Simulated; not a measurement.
NaCaAsO4: which input changes reach the field gradients?

Cell: a refined structure from the COD.

```cif
data_NaCaAsO4
_symmetry_space_group_name_H-M 'Pnma'
_symmetry_Int_Tables_number 62
_cell_length_a 11.4860
_cell_length_b 6.6615
_cell_length_c 5.2406
_cell_angle_alpha 90.000
_cell_angle_beta 90.000
_cell_angle_gamma 90.000
loop_
_atom_site_label
_atom_site_type_symbol
_atom_site_symmetry_multiplicity
_atom_site_Wyckoff_symbol
_atom_site_fract_x
_atom_site_fract_y
_atom_site_fract_z
Na Na 4 b 0.5000 0.5000 0.0000
Ca Ca 4 c 0.2806 0.2500 0.4934
As As 4 c 0.5980 0.2500 0.5687
O13 O 4 c 0.4611 0.2500 0.6849
O17 O 4 c 0.6038 0.2500 0.2482
O21 O 8 d 0.6677 0.0513 0.7038
```

One atom of each set is listed.

Reference run. The numbers come from a DFT calculation (PBE, plane waves and PAW, scalar-relativistic, 420 eV cutoff, Γ-centred 2×3×4 k-points, Fermi–Dirac smearing 0.02 eV).

It gives V_zz (10²¹ V/m²) O17 12.82 (η 0.07), Ca 2.88 (η 0.03), As -2.65 (η 0.84), among others. Each of these runs changes the input as listed (caps on SCF iterations aside):

A. hamiltonian.xc: pbe → rpbe
B. scf.n_extra_bands: not typed → 32; scf.algorithm: not typed → direct_min

**Question.** Which of these changes matter for the gradients?

**Answer.** 

```tsv
run	O17 V_zz (η)	Ca V_zz (η)	As V_zz (η)	largest change of a gradient tensor, all atoms	note
A	12.92 (0.08)	2.87 (0.02)	-2.68 (0.83)	0.12	converged
B	12.82 (0.07)	2.88 (0.03)	-2.65 (0.84)	0.00	converged
```

Run A moves them most, on O13 (V_zz from 12.21 to 12.32); against its own size the tensor moves most on Na among sites above 0.3 (by 0.08, V_zz from 1.05 to 1.13).

On the reference run: The largest force is 0.8 eV/Å, so the atoms aren't at the calculated equilibrium and relaxing them would move these values.

Cost: 3 timed runs behind this (inputs of 28 atoms) needed 71 s to 4.1 min of wall time each, on one thread of Intel Xeon Platinum 8488C (Sapphire Rapids). Launch command: `dft run input.yaml --threads 1 --pin off --max-ram 3072MiB --backend cpu --events-out ev --progress --plain --runs-dir out`. The hosts were shared with other jobs. The program was a development build.
